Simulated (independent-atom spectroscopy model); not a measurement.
## Photoelectron survey of BaAg₂SnSe₄

Material: BaAg₂SnSe₄, density 5.88 g/cm³ (from a cell in the Crystallography Open Database). Peak areas are calculated for a homogeneous solid (computed cross sections, dipole angular factors, TPP-2M paths, tabulated binding energies of the elements, no chemical shifts). The TPP-2M gap parameter is set to 0, which shortens the paths if the solid is an insulator. At this photon energy non-dipole terms are ignored and TPP-2M is extrapolated. Listed are full shells bound by more than 14 eV, with kinetic energy above 150 eV and area above 1 % of the strongest (a doublet is listed only if both partners pass the cuts on binding and kinetic energy, and then whole if its stronger partner passes 1 %); Auger lines and the 2s levels of N, O and F are left out, and shallow levels are bands in real solids.

Conditions: photon energy 9251.7 eV, 45° between source and analyser.

```tsv
binding energy (eV)	assignment	relative intensity
58.3	Ag 4p3/2	3.8
63.7	Ag 4p1/2	2.2
83.6	Sn 4p	4.3
89.9	Ba 4d5/2	1.5
92.6	Ba 4d3/2	1.1
97.0	Ag 4s	3.6
137.1	Sn 4s	2.3
160.7	Se 3p3/2	9.2
166.5	Se 3p1/2	5.1
178.6	Ba 4p3/2	4.9
192.0	Ba 4p1/2	2.9
229.6	Se 3s	12.8
253.5	Ba 4s	3.5
368.3	Ag 3d5/2	4.6
374.0	Ag 3d3/2	3.3
484.9	Sn 3d5/2	3.6
493.2	Sn 3d3/2	2.6
573.0	Ag 3p3/2	21.9
603.8	Ag 3p1/2	12.7
714.6	Sn 3p3/2	14.2
719.0	Ag 3s	17.7
756.5	Sn 3p1/2	8.2
780.5	Ba 3d5/2	7.5
795.7	Ba 3d3/2	5.5
884.7	Sn 3s	10.5
1063.0	Ba 3p3/2	21.9
1137.0	Ba 3p1/2	12.9
1293.0	Ba 3s	13.8
1433.9	Se 2p3/2	57.3
1474.3	Se 2p1/2	31.8
1652.0	Se 2s	70.6
3351.0	Ag 2p3/2	100.0
3524.0	Ag 2p1/2	57.1
3806.0	Ag 2s	63.0
3929.0	Sn 2p3/2	59.8
4156.0	Sn 2p1/2	34.1
4465.0	Sn 2s	32.6
5247.0	Ba 2p3/2	75.6
5624.0	Ba 2p1/2	41.9
5989.0	Ba 2s	30.1
```
